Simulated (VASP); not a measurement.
The system is SnAu.

```xyz
4
Lattice="4.3610 0.0000 0.0000 -2.1805 3.7768 0.0000 0.0000 0.0000 5.5940" Properties=species:S:1:pos:R:3 pbc="T T T"
Sn    2.1805    1.2589    4.1955
Sn    0.0000    2.5178    1.3985
Au    0.0000    0.0000    2.7970
Au    0.0000    0.0000    0.0000
```

The cell is a database's computed one.

| Quantity | Value |
| --- | --- |
| Program | VASP 6.6.1 |
| Task | relaxation of cell and atoms |
| Functional | RPBE |
| Potentials or basis | VASP PAW PBE potentials, release 64 (Sn_d, Au) |
| Cutoff | 600 eV |
| k mesh | 12 × 12 × 8 |
| Occupations | gaussian, width 0.1 eV |
| Spin | no spin polarisation |

At the start: pressure 5.3 GPa; volume 23.03 Å³/atom.

How do energy, volume and symmetry change on relaxing?

Over 8 steps the energy falls by 24.8 meV/atom and the volume is 24.64 Å³/atom (+7.0 %); space group P6_3/mmc (No. 194, to 0.05 Å).

The path:
| step | energy change (eV) | largest force (eV/Å) | pressure (GPa) | volume (Å³) |
| --- | --- | --- | --- | --- |
| 1 | 0.0000 | 0.0000 | 5.30 | 92.14 |
| 2 | -0.0662 | 0.0000 | -2.43 | 102.68 |
| 3 | -0.0992 | 0.0000 | 0.00 | 98.55 |
| 4 | -0.0992 | 0.0000 | -0.09 | 98.68 |
| 5 | -0.0993 | 0.0000 | 0.04 | 98.50 |
| 6 | -0.0993 | 0.0000 | 0.03 | 98.52 |
| 7 | -0.0993 | 0.0000 | 0.02 | 98.53 |
| 8 | -0.0993 | 0.0000 | 0.01 | 98.55 |

Final structure:
```xyz
4
Lattice="4.4576 0.0000 0.0000 -2.2288 3.8604 0.0000 0.0000 0.0000 5.7266" Properties=species:S:1:pos:R:3 pbc="T T T"
Sn    2.2288    1.2868    4.2950
Sn    0.0000    2.5736    1.4317
Au    2.2288    3.8604    2.8633
Au    4.4576    0.0000    5.7266
```

Caveat: the PAW data sets were made with another functional, which shifts forces and pressure a little.

Timing: the RPBE cell relaxation behind this (4 atoms in its input) took 13 min on one MPI rank of Intel Xeon Platinum 8488C (Sapphire Rapids). Launch command: `mpirun -np 1 vasp_std > vasp.out`. The host was shared with other jobs.
